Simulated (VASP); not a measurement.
# Relaxation of the atoms: k-point groups that do not divide the ranks

KPAR splits the MPI ranks into groups of one size, so it has to divide their number.

Each of these inputs has this fault, where another one for the same material works.

| Material | Functional | What happens |
|---|---|---|
| BaZrO₃, P1 (no. 1) | LAK | stops |
| CdS, P1 (no. 1) | PBEsol | stops |
| Tl, slab | PBEsol | stops |
| BaTiO₃, P1 (no. 1) | LDA | stops |
| MoTe₂, P1 (no. 1) | LDA | stops |
| PbS, P1 (no. 1) | PBE | stops |
| SF₄, molecule in box | PBE | stops |
| CoSi₂, P1 (no. 1) | PBEsol+U | stops |

VASP's message in the first such case: «M_divide: can not subdivide 8 nodes by 7».

The input for BaZrO₃ that works:

INCAR:
```
ALGO = Normal ; EDIFF = 1E-6
EDIFFG = -0.01 ; EFERMI = MIDGAP
ENCUT = 520 ; GGA_COMPAT = False
IBRION = 2 ; ISIF = 2
ISMEAR = 0 ; KPAR = 8
LASPH = True ; LCHARG = False
LMIXTAU = True ; LREAL = False
LWAVE = False ; METAGGA = LAK
NELM = 120 ; NELMIN = 4
NSW = 120 ; PREC = Accurate
SIGMA = 0.03
```

KPOINTS:
```
Automatic mesh
0
Gamma
  3 3 3
  0 0 0
```

POSCAR:
```
BaZrO3
1.0
    4.1913400000      0.0000000000      0.0000000000
    0.0000000000      4.1913400000      0.0000000000
    0.0000000000      0.0000000000      4.1913400000
Ba Zr O
1 1 3
Direct
   -0.0068650000     -0.0016700000      0.0041750000
    0.4985830000      0.5006640000      0.4967460000
    0.5071710000      0.4969240000      0.0011960000
    0.4858860000     -0.0016490000      0.5020240000
   -0.0094040000      0.5136530000      0.5031800000
```

Commands:
```
cat potpaw_PBE.64/Ba_sv/POTCAR potpaw_PBE.64/Zr_sv/POTCAR potpaw_PBE.64/O/POTCAR > POTCAR
mpirun -np 8 vasp_std > vasp.out
```

Changes against the working input:
```
- KPAR = 8
+ KPAR = 7
```

The faulty run was also given a lower NELM and NSW, to keep it short.
